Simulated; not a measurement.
YAl3: one input, then a changed one

Structure from Materials Project entry mp-11231 (possibly hypothetical), not relaxed further.

First run: DFT, r2SCAN, all-electron PAW with datasets made for the crystal, scalar-relativistic.

Command: `dft run input.yaml --threads 1 --pin off --max-ram 4096MiB --backend cpu --events-out ev --progress --plain --runs-dir out` The run took about 17 s on 1 thread of a shared machine.

```yaml
crystal:
  lattice:
    - [4.24003056, 0.0, 0.0]
    - [0.0, 4.24003056, 0.0]
    - [0.0, 0.0, 4.24003056]
  atoms:
    - { symbol: "Y", position: [0.0, 0.0, 0.0] }
    - { symbol: Al, position: [0.0, 0.5, 0.5] }
    - { symbol: Al, position: [0.5, 0.5, 0.0] }
    - { symbol: Al, position: [0.5, 0.0, 0.5] }
kpoints:
  mp_grid: { grid: [8, 8, 8] }
  band_path:
    path:
      - [0.0, 0.0, 0.0]
      - [0.0, 0.5, 0.0]
      - [0.5, 0.5, 0.0]
      - [0.0, 0.0, 0.0]
      - [0.5, 0.5, 0.5]
      - [0.0, 0.5, 0.0]
      - [0.5, 0.5, 0.5]
      - [0.5, 0.5, 0.0]
    npoints: 8
scf:
  occupations: { method: fermi_dirac, width: 0.05 }
hamiltonian:
  xc: r2scan
  pseudopotentials: { kind: all_electron, datasets: crystal }
output:
  forces: true
  stress: true
  eigenvalues: true
  efg: { contact_densities: true }
```

Result: converged; pressure 0.32 GPa; no gap on the k mesh; 9 SCF iterations.

The input is then changed:

```diff
@@ -5,8 +5,8 @@
     - [0.0, 0.0, 4.24003056]
   atoms:
-    - { symbol: "Y", position: [0.0, 0.0, 0.0] }
-    - { symbol: Al, position: [0.0, 0.5, 0.5] }
-    - { symbol: Al, position: [0.5, 0.5, 0.0] }
-    - { symbol: Al, position: [0.5, 0.0, 0.5] }
+    - { symbol: "Y", position: [0.0, 0.0, 0.0], spin: 0.5 }
+    - { symbol: Al, position: [0.0, 0.5, 0.5], spin: 2.0 }
+    - { symbol: Al, position: [0.5, 0.5, 0.0], spin: -0.5 }
+    - { symbol: Al, position: [0.5, 0.0, 0.5], spin: -2.0 }
 kpoints:
   mp_grid: { grid: [8, 8, 8] }
@@ -25,5 +25,5 @@
   occupations: { method: fermi_dirac, width: 0.05 }
 hamiltonian:
-  xc: r2scan
+  xc: pbesol
   pseudopotentials: { kind: all_electron, datasets: crystal }
 output:
@@ -32,3 +32,5 @@
   eigenvalues: true
   efg: { contact_densities: true }
+magnetization:
+  spin_polarized: true
```

Question: What does the second run give?

Answer: It converged; pressure -1.03 GPa; moment 0.00 μB; 7 SCF iterations.
